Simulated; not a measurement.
Runs of the program on CuI. It takes space group P6_3mc (No. 186, hexagonal). The conventional cell has a = 4.310 Å, b = 4.310 Å, c = 7.090 Å, α = 90.00°, β = 90.00°, γ = 120.00°. I (site symmetry 3m) has 4 Cu at 2.62 to 2.73 Å as nearest neighbours. Around Cu (site symmetry 3m) lie 4 I at 2.62 to 2.73 Å. Measurements of this composition are mostly on another form, of space group No. 216.

```tsv
screening (1/Å)	gap on the mesh (eV)	pressure (GPa)	largest force (eV/Å)
0.1	2.95	-0.1	0.16
0.2	(a)	0.0	0.16
0.15	2.79	-0.1	0.16
0.3	2.42	0.0	0.16
```

Alike in all rows: task single point; level HSE06 form with a typed share of exact exchange; potentials or basis built-in PAW; no spin polarisation; cell as given; k mesh 4 × 4 × 2; cutoff (eV) 420; smearing fermi-dirac 0.05 eV; the mesh is coarse, so values aren't converged.

Question: Estimate the missing entries.

Answer: (a) 2.65.

Caveats: all runs use coarse meshes; spin-orbit coupling is left out, which moves the levels of the heavy elements; the PAW data sets come from PBE, with cores solved anew for the run's functional, which leaves a small shift of forces and pressure; the thresholds are loose for stress.

A k mesh can miss the band edges, and the runs leave out spin-orbit coupling on I.

Timing: 4 timed runs behind this (inputs of 4 atoms) needed 38 to 45 s of wall time each, on 2 threads of Intel Xeon at 2.7 GHz. Launch command: `dft run input.yaml --threads 2 --pin off --max-ram 5632MiB --backend cpu --events-out ev --progress --plain --runs-dir out`. The hosts were shared with other jobs. The program was a development build.
